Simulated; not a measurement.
# GdGe: how the settings move a single-point run

How sensitive is a single-point run of GdGe to its settings? A reference run comes first, then one run with altered input.

Method: reference: DFT, PBE, PAW with the program's default frozen-core files, scalar-relativistic.

## Step 1: The structure to begin with

The structure is orthorhombic, space group Cmcm (No. 63). Conventional cell: a = 4.350 Å, b = 11.015 Å, c = 4.054 Å, α = 90.00°, β = 90.00°, γ = 90.00°. Gd (site symmetry m2m) has 7 Ge at 3.05 to 3.27 Å in its first shell of neighbours. Ge (site symmetry m2m) is surrounded by 2 Ge at 2.69 Å and 5 Gd at 3.05 to 3.07 Å.

Coordinates:

```cif
data_structure
_symmetry_space_group_name_H-M 'Cmcm'
_symmetry_Int_Tables_number 63
_cell_length_a 4.3500
_cell_length_b 11.0148
_cell_length_c 4.0545
_cell_angle_alpha 90.000
_cell_angle_beta 90.000
_cell_angle_gamma 90.000
_cell_volume 194.27
loop_
_atom_site_label
_atom_site_type_symbol
_atom_site_symmetry_multiplicity
_atom_site_Wyckoff_symbol
_atom_site_fract_x
_atom_site_fract_y
_atom_site_fract_z
_atom_site_occupancy
Gd1 Gd 4 c 0.50000 0.35912 0.25000 1
Ge1 Ge 4 c 0.50000 0.08044 0.25000 1
```

## Step 2: Baseline

Contents of input.yaml:

```yaml
crystal:
  lattice:
    - [2.174997527, -5.5074043856, 0.0]
    - [2.174997527, 5.5074043856, 0.0]
    - [0.0, 0.0, 4.0544637946]
  atoms:
    - { symbol: Gd, position: [0.14087884, 0.85912116, 0.75] }
    - { symbol: Gd, position: [0.85912116, 0.14087884, 0.25] }
    - { symbol: Ge, position: [0.41955526, 0.58044474, 0.75] }
    - { symbol: Ge, position: [0.58044474, 0.41955526, 0.25] }
kpoints:
  mp_grid: { grid: [6, 6, 6] }
scf:
  occupations: { method: fermi_dirac, width: 0.03 }
hamiltonian:
  xc: pbe
  pseudopotentials: { kind: paw }
output:
  forces: true
  stress: true
  eigenvalues: true
```

On the command line:

```bash
dft run input.yaml --threads 2 --pin off --max-ram 6144MiB --backend cpu --events-out ev --progress --plain --runs-dir out
```

Excerpt of the output:

```text
[...]
Basis set: ecut = 420 eV, 1885 PW (Γ), exchange–correlation on 80×80×60 points (8 copies of the dense FFT grid, shifted against one another)
[...]
k-points: 52 of 216
[...]
SCF iter   1: F=—  HF=-27242.623531 eV  |F-HF|=—  |Δ(HF+E_count)|=         —  Δρ=1.11e-2  dr2=7.73e-2  ethr=1.77e-3  ⟨swp⟩=6.3  Hψ=8466  notcnv=0  defer=1
preconditioner: auto → Kerker (q_TF=auto, 2.545 Å⁻¹)  [metal: Δε(μ)=0.001 eV  Ē_g=14.087 eV  σ=0.030 eV  W_gap=0.01  n_scr=26 (ndim 8)  ℏωp=29.2 eV  f_vac=0.000  D(μ)=112.98/eV (n_scr^D=5020)]
SCF iter   2: F=—  HF=-27242.692059 eV  |F-HF|=—  |Δ(HF+E_count)|=   6.85e-2  Δρ=5.20e-2  dr2=7.62e-1  ethr=1.21e-4  ⟨swp⟩=2.0  Hψ=2909  notcnv=0  defer=33
[...]
SCF iter  26: F=—  HF=-27242.776158 eV  |F-HF|=—  |Δ(HF+E_count)|=   5.60e-7  Δρ=3.67e-5  dr2=6.46e-7  ethr=4.38e-9  ⟨swp⟩=1.0  Hψ=2247  notcnv=0  defer=40
SCF iter  27: F=-27242.776158 eV  HF=-27242.776158 eV  |F-HF|=8.95e-8  |Δ(HF+E_count)|=   6.63e-8  Δρ=9.17e-6  dr2=8.58e-8  ethr=1.56e-10  ⟨swp⟩=7.0  Hψ=9191  notcnv=0
[...]
SCF converged after 27 iterations
Free energy (F): -27242.776158 eV
[...]
E sigma→0 (E₀):  -27242.698906 eV
[...]
Fermi energy:    12.206694 eV
[...]
  P = ⅓ Tr σ = -1.1998 GPa (-11.998 kbar)
[...]
```

Wall time 4 s (2 threads of AMD EPYC 9R45 (Zen 5), shared host); peak memory 0.55 GiB.

## Step 3: Changed: dispersion d3bj

Changes to input.yaml since step 2:

```diff
@@ -17,2 +17,3 @@
   pseudopotentials: { kind: paw }
+  dispersion: d3bj
 output:
@@ -21 +22,5 @@
   eigenvalues: true
+  write_density: true
+  write_potential: true
+  elf: true
+  volumetric_format: npy
```

On the command line:

```bash
dft run input.yaml --threads 2 --pin off --max-ram 6144MiB --backend cpu --events-out ev --progress --plain --runs-dir out
```

What it wrote:

```text
band count auto-derived: 44 (N_el = 64.0; filled up to band 32; 39 by the electrons, moments and atoms)
Engine: dft
Pseudopotentials: kind: paw
Pseudopotential: Gd, paw, valence charge 18, recommended cutoff 420 eV (normal)
Pseudopotential: Ge, paw, valence charge 14, recommended cutoff 420 eV (normal)
Functional definition: PBE
  parameter kappa = 0.804
  parameter beta = 0.06672455060314922
  exchange = pbe_x(kappa = kappa, mu = beta*pi^2/3)
  correlation = pbe_c(beta = beta)
Crystal: 4 atoms, lattice volume = 97.134 Å³
Basis set: ecut = 420 eV, 1885 PW (Γ), exchange–correlation on 80×80×60 points (8 copies of the dense FFT grid, shifted against one another)
Bands: 44, of which v1, the nominal top of the filled ones, is band 32 counted from 1 (31 counted from 0)
Symmetry: 8 space group operations
Space group: Cmcm (ITA 63), of the structure as read, at distance tolerance 4.6e-5 Å
k-points: 52 of 216
Non-local potential: Gd, projectors of the file, l = 0: 3, l = 1: 2, l = 2: 2, l = 3: 3
Non-local potential: Ge, projectors of the file, l = 0: 2, l = 1: 2, l = 2: 3, l = 3: 1
PAW form: soft (Blöchl's): semilocal exchange-correlation on the pseudo side does not see the compensation charge
PAW one-centre angular grid: Gd, 590 points (default); XC on 64 Gauss nodes
PAW one-centre angular grid: Ge, 590 points (default); XC on 64 Gauss nodes
Initial density: superposition of atomic densities (neutral atoms: chi_scale 0, normalization atom), corrected by the library's trained network
Initial wavefunctions: pseudopotential atomic-orbital guess
Functional: x = pbe(κ = 0.804, μ = 0.2195149727645171), c = pbe(β = 0.06672455060314922)
SCF iter   1: F=—  HF=-27244.318912 eV  |F-HF|=—  |Δ(HF+E_count)|=         —  Δρ=1.11e-2  dr2=7.73e-2  ethr=1.77e-3  ⟨swp⟩=6.3  Hψ=8466  notcnv=0  defer=1
preconditioner: auto → Kerker (q_TF=auto, 2.545 Å⁻¹)  [metal: Δε(μ)=0.001 eV  Ē_g=14.087 eV  σ=0.030 eV  W_gap=0.01  n_scr=26 (ndim 8)  ℏωp=29.2 eV  f_vac=0.000  D(μ)=112.98/eV (n_scr^D=5020)]
SCF iter   2: F=—  HF=-27244.387440 eV  |F-HF|=—  |Δ(HF+E_count)|=   6.85e-2  Δρ=5.20e-2  dr2=7.62e-1  ethr=1.21e-4  ⟨swp⟩=2.0  Hψ=2909  notcnv=0  defer=33
SCF iter   3: F=—  HF=-27244.655219 eV  |F-HF|=—  |Δ(HF+E_count)|=   2.68e-1  Δρ=1.03e-1  dr2=2.97e0  ethr=1.21e-4  ⟨swp⟩=2.2  Hψ=4505  notcnv=0  defer=33  recentre
SCF iter   4: F=—  HF=-27244.333359 eV  |F-HF|=—  |Δ(HF+E_count)|=   3.22e-1  Δρ=1.32e-2  dr2=5.54e-2  ethr=1.21e-4  ⟨swp⟩=2.0  Hψ=2514  notcnv=0  defer=33
SCF iter   5: F=—  HF=-27244.350183 eV  |F-HF|=—  |Δ(HF+E_count)|=   1.68e-2  Δρ=2.11e-2  dr2=1.22e-1  ethr=8.65e-5  ⟨swp⟩=1.8  Hψ=2411  notcnv=0  defer=37
SCF iter   6: F=—  HF=-27244.359521 eV  |F-HF|=—  |Δ(HF+E_count)|=   9.34e-3  Δρ=8.13e-3  dr2=1.15e-2  ethr=8.65e-5  ⟨swp⟩=1.8  Hψ=2359  notcnv=0  defer=37
SCF iter   7: F=—  HF=-27244.371627 eV  |F-HF|=—  |Δ(HF+E_count)|=   1.21e-2  Δρ=1.07e-2  dr2=1.98e-2  ethr=1.79e-5  ⟨swp⟩=1.8  Hψ=2405  notcnv=0  defer=38
SCF iter   8: F=—  HF=-27244.411320 eV  |F-HF|=—  |Δ(HF+E_count)|=   3.97e-2  Δρ=2.66e-2  dr2=2.04e-1  ethr=1.79e-5  ⟨swp⟩=1.9  Hψ=2539  notcnv=0  defer=38  recentre
SCF iter   9: F=—  HF=-27244.396233 eV  |F-HF|=—  |Δ(HF+E_count)|=   1.51e-2  Δρ=2.51e-2  dr2=1.84e-1  ethr=1.79e-5  ⟨swp⟩=1.0  Hψ=2343  notcnv=0  defer=40
SCF iter  10: F=—  HF=-27244.428137 eV  |F-HF|=—  |Δ(HF+E_count)|=   3.19e-2  Δρ=1.72e-2  dr2=6.81e-2  ethr=1.79e-5  ⟨swp⟩=1.4  Hψ=2298  notcnv=0  defer=40
SCF iter  11: F=—  HF=-27244.412229 eV  |F-HF|=—  |Δ(HF+E_count)|=   1.59e-2  Δρ=1.11e-2  dr2=2.65e-2  ethr=1.79e-5  ⟨swp⟩=1.6  Hψ=2414  notcnv=0  defer=40
SCF iter  12: F=—  HF=-27244.433503 eV  |F-HF|=—  |Δ(HF+E_count)|=   2.13e-2  Δρ=8.06e-3  dr2=1.41e-2  ethr=1.79e-5  ⟨swp⟩=1.0  Hψ=2304  notcnv=0  defer=40
SCF iter  13: F=—  HF=-27244.476121 eV  |F-HF|=—  |Δ(HF+E_count)|=   4.26e-2  Δρ=1.77e-2  dr2=8.80e-2  ethr=1.79e-5  ⟨swp⟩=1.8  Hψ=2334  notcnv=0  defer=40  recentre
SCF iter  14: F=—  HF=-27244.452196 eV  |F-HF|=—  |Δ(HF+E_count)|=   2.39e-2  Δρ=6.18e-3  dr2=7.61e-3  ethr=1.79e-5  ⟨swp⟩=1.6  Hψ=2325  notcnv=0  defer=40
SCF iter  15: F=—  HF=-27244.461689 eV  |F-HF|=—  |Δ(HF+E_count)|=   9.49e-3  Δρ=5.35e-3  dr2=5.22e-3  ethr=1.19e-5  ⟨swp⟩=2.7  Hψ=3852  notcnv=0  defer=40
SCF iter  16: F=—  HF=-27244.471428 eV  |F-HF|=—  |Δ(HF+E_count)|=   9.74e-3  Δρ=4.03e-3  dr2=4.01e-3  ethr=8.16e-6  ⟨swp⟩=1.3  Hψ=2390  notcnv=0  defer=40
SCF iter  17: F=—  HF=-27244.472497 eV  |F-HF|=—  |Δ(HF+E_count)|=   1.07e-3  Δρ=4.81e-3  dr2=6.04e-3  ethr=6.27e-6  ⟨swp⟩=1.2  Hψ=2290  notcnv=0  defer=40
SCF iter  18: F=—  HF=-27244.470359 eV  |F-HF|=—  |Δ(HF+E_count)|=   2.14e-3  Δρ=1.88e-3  dr2=6.59e-4  ethr=6.27e-6  ⟨swp⟩=1.0  Hψ=2266  notcnv=0  defer=40
SCF iter  19: F=—  HF=-27244.471649 eV  |F-HF|=—  |Δ(HF+E_count)|=   1.29e-3  Δρ=1.58e-3  dr2=4.89e-4  ethr=1.03e-6  ⟨swp⟩=1.1  Hψ=2261  notcnv=0  defer=40
SCF iter  20: F=—  HF=-27244.471459 eV  |F-HF|=—  |Δ(HF+E_count)|=   1.90e-4  Δρ=3.82e-4  dr2=4.80e-5  ethr=7.63e-7  ⟨swp⟩=1.0  Hψ=2256  notcnv=0  defer=40
SCF iter  21: F=—  HF=-27244.471588 eV  |F-HF|=—  |Δ(HF+E_count)|=   1.29e-4  Δρ=1.13e-3  dr2=3.16e-4  ethr=7.50e-8  ⟨swp⟩=2.4  Hψ=3444  notcnv=0  defer=40
SCF iter  22: F=—  HF=-27244.471541 eV  |F-HF|=—  |Δ(HF+E_count)|=   4.72e-5  Δρ=3.19e-4  dr2=2.87e-5  ethr=7.50e-8  ⟨swp⟩=1.1  Hψ=2253  notcnv=0  defer=40
SCF iter  23: F=—  HF=-27244.471540 eV  |F-HF|=—  |Δ(HF+E_count)|=   1.54e-6  Δρ=2.05e-4  dr2=1.43e-5  ethr=4.48e-8  ⟨swp⟩=1.0  Hψ=2247  notcnv=0  defer=40
SCF iter  24: F=—  HF=-27244.471539 eV  |F-HF|=—  |Δ(HF+E_count)|=   1.58e-7  Δρ=1.16e-4  dr2=5.12e-6  ethr=2.24e-8  ⟨swp⟩=1.0  Hψ=2256  notcnv=0  defer=40
SCF iter  25: F=—  HF=-27244.471540 eV  |F-HF|=—  |Δ(HF+E_count)|=   1.73e-7  Δρ=9.02e-5  dr2=2.80e-6  ethr=8.01e-9  ⟨swp⟩=1.0  Hψ=2247  notcnv=0  defer=40
SCF iter  26: F=—  HF=-27244.471539 eV  |F-HF|=—  |Δ(HF+E_count)|=   5.60e-7  Δρ=3.67e-5  dr2=6.46e-7  ethr=4.38e-9  ⟨swp⟩=1.0  Hψ=2247  notcnv=0  defer=40
SCF iter  27: F=-27244.471539 eV  HF=-27244.471539 eV  |F-HF|=8.94e-8  |Δ(HF+E_count)|=   6.63e-8  Δρ=9.17e-6  dr2=8.58e-8  ethr=1.56e-10  ⟨swp⟩=10.5  Hψ=16452  notcnv=0
SCF 1 converged in 27 iterations: F = -27244.471539 eV  dr2 = 8.58e-8
SCF converged after 27 iterations
Free energy (F): -27244.471539 eV
Harris-Foulkes:  -27244.471539 eV  (|F-HF|=8.94e-8)
Internal energy: -27244.317036 eV  (E = F + TS)
E sigma→0 (E₀):  -27244.394287 eV
Entropy (-TS):   -0.154503 eV (-38.626 meV/atom)
Fermi energy:    12.206694 eV
--- Per-component energies (eV) ---
  E_band       = -157.092267
  E_kinetic    = 1019.785690
  E_local      = -8526.217658  (includes V_loc(G=0)·N_el)
  E_nonlocal   = 1454.783330
  E_hartree    = 3684.627032
  E_xc         = -611.210975
  E_vxc        = -627.044792  (∫ρ·V_xc dr)
  E_paw        = -16949.023891  (= ΣΔE_a)
  E_vpaw       = -847.637226  (= ΣTr[D̂ρ^β])
  E_aug_tail   = 0.000612  (compensation charges beyond the density's cutoff)
  E_ewald      = -7315.365795
  E_disp       = -1.695381  (pairwise vdW)
  E_smearing   = -0.154503  (= −TS)
  E_closure    = -0.000000  (closes the sum)
  Σ components = -27244.471539   (vs F -27244.471539, Δ=0.00e0)
--- Forces (eV/Å), atoms counted from 1 ---
  atom   1  Gd     0.00000000     0.00866128     0.00000000
  atom   2  Gd     0.00000000    -0.00866128    -0.00000000
  atom   3  Ge     0.00000000    -0.16804402    -0.00000000
  atom   4  Ge     0.00000000     0.16804402     0.00000000
  max |Σ_I F_I| component: 0.00e0 eV/Å
--- Stress (GPa, compression-positive) ---
       -2.075436      -0.000000       0.000000
       -0.000000      -5.054488      -0.000000
        0.000000      -0.000000      -5.068818
  P = ⅓ Tr σ = -4.0662 GPa (-40.662 kbar)
--- Band table (eV; the first three rows and the last of 52) ---
  k-point 0: bands = ["-29.8410", "-29.7978", "-11.8511", "-11.8089", "-11.7455", "-11.7392", "-11.7140", "-11.7131", "-11.7010", "-11.6862", "-11.6846", "-11.6558", "-8.1123", "-7.9034", "-7.8701", "-7.8249", "-7.6997", "-7.6754", "1.9315", "5.5986", "9.9457", "10.7204", "10.9753", "11.6757", "11.9804", "12.0356", "12.0564", "12.0710", "12.1469", "12.1477", "12.1580", "12.1616", "12.1703", "12.2673", "12.2836", "12.3488", "12.3635", "12.4766", "13.4241", "13.8052", "14.5065", "15.2135", "15.6156", "15.6300"]
  k-point 1: bands = ["-29.8366", "-29.7993", "-11.8450", "-11.8010", "-11.7483", "-11.7474", "-11.7215", "-11.7198", "-11.6959", "-11.6842", "-11.6820", "-11.6574", "-8.0815", "-7.9026", "-7.8892", "-7.8209", "-7.7361", "-7.7233", "2.2050", "5.6031", "9.7179", "10.1709", "10.6522", "11.8765", "11.9066", "11.9131", "12.0335", "12.0758", "12.1180", "12.1338", "12.1404", "12.1733", "12.1795", "12.2850", "12.2899", "12.3686", "12.4373", "12.9910", "13.0129", "13.0711", "14.2743", "14.6893", "15.8272", "16.1680"]
  k-point 2: bands = ["-29.8258", "-29.8043", "-11.8268", "-11.7812", "-11.7699", "-11.7514", "-11.7359", "-11.7351", "-11.6889", "-11.6820", "-11.6758", "-11.6618", "-7.9998", "-7.9573", "-7.8627", "-7.8566", "-7.8168", "-7.7912", "2.9730", "5.1817", "8.9509", "10.4754", "10.5879", "11.3204", "11.3617", "11.9592", "12.0176", "12.0340", "12.0653", "12.0926", "12.1364", "12.1691", "12.2053", "12.2882", "12.3092", "12.3619", "12.3829", "12.4097", "12.4300", "12.7564", "15.0064", "15.2196", "16.4044", "16.6459"]
  k-point 51: bands = ["-29.8135", "-29.8135", "-11.7993", "-11.7993", "-11.7588", "-11.7588", "-11.7461", "-11.7461", "-11.6844", "-11.6844", "-11.6682", "-11.6682", "-8.1356", "-8.1356", "-7.8299", "-7.8299", "-7.7070", "-7.7070", "4.3402", "4.3402", "8.5901", "8.5901", "11.0888", "11.0888", "11.9633", "11.9633", "11.9924", "11.9924", "12.0546", "12.0546", "12.1488", "12.1488", "12.3209", "12.3209", "12.3301", "12.3301", "12.5277", "12.5277", "12.9501", "12.9501", "14.9105", "14.9105", "15.1866", "15.1866"]
```

It took 4.5 s on 2 threads of AMD EPYC 9R45 (Zen 5), shared host; peak memory 0.55 GiB.

The energy moves by -423.8 meV/atom, nearly all of it the dispersion term itself (-423.8 meV/atom); that offset belongs to the model and is no gain or loss of stability; the pressure goes from -1.2 to -4.1 GPa.

## Step 4: All runs together

```tsv
run	ending	energy change	pressure (GPa)	gap (eV)	force (eV/Å)	cycles	time
reference	converged	0	-1.2	0.00	0.17	27	4 s
1: dispersion d3bj	converged	-423.8 meV/atom (offset of the dispersion model)	-4.1	0.00	0.17	27	4.5 s
```

Times don't compare one to one where runs were asked for different outputs or read a saved state (see the inputs); cycles may leave out searches for a lower state.

Residual by cycle in the longest SCF loop of each run; runs are numbered as in the table. The quantity is the density residual dr2, in eV.

```tsv
cycle	reference	run 1
1	0.0773	0.0773
3	2.97	2.97
6	0.0115	0.0115
8	0.204	0.204
10	0.0681	0.0681
13	0.088	0.088
15	0.00522	0.00522
18	6.6e-4	6.6e-4
20	4.8e-5	4.8e-5
22	2.9e-5	2.9e-5
25	2.8e-6	2.8e-6
27	8.6e-8	8.6e-8
```

What this shows: The energy moves by -423.8 meV/atom, nearly all of it the dispersion term itself (-423.8 meV/atom); that offset belongs to the model and is no gain or loss of stability; the pressure goes from -1.2 to -4.1 GPa. The reference leaves spin out although Gd can carry a moment, so its state need not be the lowest.

No run allows spin polarisation, though the cell holds Gd.
